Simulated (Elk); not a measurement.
## CaF2 (Fluorite) under changes of volume

One of the cells (13.579 Å³/atom); the others are scaled copies at fixed shape and fractional positions:

```
Ca F
1.0
     0.00000    2.73100    2.73100
     2.73100    0.00000    2.73100
     2.73100    2.73100    0.00000
Ca F
1 2
Direct
  0.00000 0.00000 0.00000
  0.75000 0.75000 0.75000
  0.25000 0.25000 0.25000
```

* Program: Elk 11.2.3 (patched build)
* Functional: PBE
* Potentials or basis: APW+lo converged
* rgkmax: 10
* k mesh: 8 × 8 × 8
* Occupations: fermi-dirac, width 0.05 eV
* Spin: no spin polarisation

| volume (Å³/atom) | energy over the lowest point (meV/atom) | gap on the mesh (eV) |
| --- | --- | --- |
| 12.764 | ? | ? |
| 13.036 | 15.97 | 7.54 |
| 13.308 | 7.47 | 7.41 |
| 13.579 | 2.26 | 7.29 |
| 13.851 | 0.00 | 7.18 |
| 14.122 | 0.39 | 7.06 |
| 14.394 | 3.16 | 6.95 |

Task: What does the run at 12.764 Å³/atom give?

Result: Energy over the lowest point 28.12 meV/atom; gap on the mesh 7.67 eV.

Worked out: A Birch-Murnaghan fit of order 3 (a polynomial in V^(-2/3)) to the other rows has its minimum at 13.94 Å³/atom with B0 = V·E''(V) = 77 GPa and B' = 4.5. It gives 28.15 meV/atom at 12.764 Å³/atom, against the run's 28.12. A straight line through the other rows of the gap, of slope -5.93 eV per unit of ln V, extrapolates to 7.66 eV, against the run's 7.67.

Energies are extrapolated to zero smearing.

A mesh can miss the band edges.

Time and hardware: 7 timed runs behind this (PBE equation of state; inputs of 3 atoms) took 23 to 28 s of wall time each (median 26 s), on 4 threads of AMD EPYC 9R14 (Zen 4). Launch command: `OMP_NUM_THREADS=4 elk`. The hosts were shared with other jobs, which can slow a run.
